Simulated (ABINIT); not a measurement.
The system is YN.

```
CELL_PARAMETERS angstrom
0.00000 2.64799 2.64799
2.64799 0.00000 2.64799
2.64799 2.64799 0.00000
ATOMIC_POSITIONS crystal
Y 0.00000 0.00000 0.00000
N 0.25000 0.25000 0.25000
```

The cell comes from a database or a generator and needn't be the stable form of this composition.

Base run:

* Program: ABINIT 10.8.3 (patched build)
* Functional: LDA
* Potentials or basis: JTH PAW PBE v2.0
* Cutoff: 844 eV
* k mesh: 9 × 9 × 9
* Occupations: fermi-dirac, width 0.05 eV
* Spin: no spin polarisation

Its results: band gap on the k mesh 2.02 eV, indirect (least direct gap 2.22 eV); pressure -7.1 GPa.

After a change of settings the same cell gave: band gap on the k mesh 2.20 eV, indirect (least direct gap 2.41 eV); pressure 1.1 GPa. Which change was it?
A. functional from LDA to WC
B. functional from LDA to SCAN
C. functional from LDA to RPBE
D. functional from LDA to BLYP

C.

RPBE binds less tightly than LDA, so the same cell stands under more pressure.

Caveats: the PAW data sets were made with another functional, which shifts forces and pressure a little; an odd mesh through Γ misses points on the zone boundary, where band edges often lie.

Runs at the PBE level aren't shown here.

Cost: 10 timed runs behind this (inputs of 2 atoms) needed 26 to 87 s of wall time each (median 32 s), on one thread of Arm Neoverse V2. Among them: LDA single point, 26 s; WC single point, 27 s; RPBE single point, 30 s; BLYP single point, 33 s; SCAN single point, 87 s. The times give a sense of scale, and aren't a controlled comparison. The hosts were shared, so the times are rough.
